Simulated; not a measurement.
## CaTiF6, space group R-3: densities of the highest filled and lowest empty bands

Computed with the DFT code, driven from Python.

`catif6_partial.py`
```python
"""Densities of the top valence and bottom conduction bands of CaTiF6."""

import itertools

import dft as az
import numpy as np


def main() -> None:
    lattice = az.Lattice.of(
        [2.784968, 1.607902, 4.770974],
        [-2.784968, 1.607902, 4.770974],
        [0.0, -3.215804, 4.770974],
    )
    sites = [
        ("Ca", [0.5, 0.5, 0.5]),
        ("Ti", [0.0, 0.0, 0.0]),
        ("F", [0.316596, 0.776402, 0.13423]),
        ("F", [0.13423, 0.316596, 0.776402]),
        ("F", [0.223598, 0.86577, 0.683404]),
        ("F", [0.86577, 0.683404, 0.223598]),
        ("F", [0.683404, 0.223598, 0.86577]),
        ("F", [0.776402, 0.13423, 0.316596]),
    ]
    cell = az.Crystal(lattice=lattice)
    for symbol, position in sites:
        cell = cell.atom(symbol, position)

    calculation = (
        cell.calculation()
        .kpoints(mesh=(4, 4, 4))
        .functional("r2scan")
        .basis(23 * az.Ha)
        .pseudopotentials("paw")
        .occupations("fixed")
        .band_densities([("v1", "v1"), ("c1", "c1")])
    )
    outcome = calculation.run()
    report = outcome.report
    # share of each window within a sphere about each atom, summed on the grid
    cell = np.asarray(outcome.lattice.cell_ang)
    for names, window in zip([("v1", "v1"), ("c1", "c1")], outcome.band_densities().windows):
        density = window.outcome.density
        rho = density.channels[0].density_e_per_ang3
        axes = density.fft_grid_basis @ cell
        points = np.stack(np.meshgrid(*(np.arange(n) / n for n in rho.shape), indexing="ij"), axis=-1)
        print("bands", names, "electrons", np.round(window.outcome.n_electrons, 3), "peak", round(float(rho.max()), 3), "e/A^3")
        for index, site in enumerate(outcome.lattice.sites):
            offset = points - np.asarray(site.position_ang) @ np.linalg.inv(axes)
            offset -= np.round(offset)
            distance = np.min([np.linalg.norm((offset + image) @ axes, axis=-1) for image in itertools.product((-1, 0, 1), repeat=3)], axis=0)
            print(f"   {index} {site.symbol:2s} {100 * rho[distance < 1.0].sum() / rho.sum():5.1f} % within 1.0 A")


if __name__ == "__main__":
    main()
```

```console
$ python catif6_partial.py
bands ('v1', 'v1') electrons [2.] peak 0.791 e/A^3
   0 Ca   0.1 % within 1.0 A
   1 Ti   0.1 % within 1.0 A
   2 F   15.2 % within 1.0 A
   3 F   15.2 % within 1.0 A
   4 F   15.2 % within 1.0 A
   5 F   15.2 % within 1.0 A
   6 F   15.2 % within 1.0 A
   7 F   15.2 % within 1.0 A
bands ('c1', 'c1') electrons [2.] peak 1.812 e/A^3
   0 Ca   0.4 % within 1.0 A
   1 Ti  74.7 % within 1.0 A
   2 F    2.1 % within 1.0 A
   3 F    2.1 % within 1.0 A
   4 F    2.1 % within 1.0 A
   5 F    2.1 % within 1.0 A
   6 F    2.1 % within 1.0 A
   7 F    2.1 % within 1.0 A
```

Caveats:
- The run is spin-unpolarised.
- The structure comes from a database of computed cells and needn't be a stable or known phase.
- The windows are summed over all k-points with every state counted as full, the empty ones too; where a window cuts a degenerate level its bands share the weight. Values near the nuclei depend on the potentials. Spheres that overlap count density twice, so shares are no populations.
- Run time: 12 s on 1 thread of Arm Neoverse V2 (shared host), peak memory 0.85 GiB.

(Lines on the test bed's own set-up are left out of the output.)
